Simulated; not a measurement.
Cell and atoms are relaxed with the symmetry kept. Start:

Space group Fd-3m:1 (No. 227). a = 8.044 Å, b = 8.044 Å, c = 8.044 Å, α = 90.00°, β = 90.00°, γ = 90.00°
```csv
atom,site,symmetry,x,y,z
Co,16c,.-3m,0.1250,0.1250,0.1250
Co,8b,-43m,0.0000,0.0000,0.5000
O,32e,.3m,0.3883,0.8883,0.3883
```

Theory: DFT r2SCAN, scalar-relativistic, plane waves, PAW.

Settings: cutoff 500 eV, Γ-centred mesh 6×6×6 on the computed 14-atom cell, Gaussian smearing of 0.02 eV; collinear spin from starting moments 0 0 0 0 2.59 2.59 0 0 0 0 0 0 0 0 μB.

Problem. What does it relax to?

Solution. The volume is unchanged to within 0.01 Å³/atom to 9.30 Å³/atom, and the energy changes by under 0.1 meV/atom. The cell ends with a moment of 6.00 μB (only this magnetic start was tried). Final structure:
```cif
data_structure
_symmetry_space_group_name_H-M 'P 1'
_symmetry_Int_Tables_number 1
_cell_length_a 5.6882
_cell_length_b 5.6882
_cell_length_c 5.6882
_cell_angle_alpha 60.000
_cell_angle_beta 60.000
_cell_angle_gamma 60.000
_cell_volume 130.14
loop_
_atom_site_label
_atom_site_type_symbol
_atom_site_fract_x
_atom_site_fract_y
_atom_site_fract_z
_atom_site_occupancy
Co1 Co 0.62500 0.62500 0.62500 1
Co2 Co 0.12500 0.62500 0.62500 1
Co3 Co 0.62500 0.62500 0.12500 1
Co4 Co 0.62500 0.12500 0.62500 1
Co5 Co 0.00000 0.00000 0.00000 1
Co6 Co 0.25000 0.25000 0.25000 1
O1 O 0.38832 0.38832 0.38832 1
O2 O 0.41496 0.86168 0.86168 1
O3 O 0.38832 0.38832 0.83504 1
O4 O 0.86168 0.41496 0.86168 1
O5 O 0.83504 0.38832 0.38832 1
O6 O 0.86168 0.86168 0.86168 1
O7 O 0.38832 0.83504 0.38832 1
O8 O 0.86168 0.86168 0.41496 1
```

The state reached may not be the lowest one. The program reads another magnetic order as possibly lower. Moments started parallel, and an antiferromagnetic order may lie lower.

Cost: 1 run of about 4.3 core-minutes, on Intel Xeon Platinum 8259CL (Skylake/Cascade Lake) (shared hosts).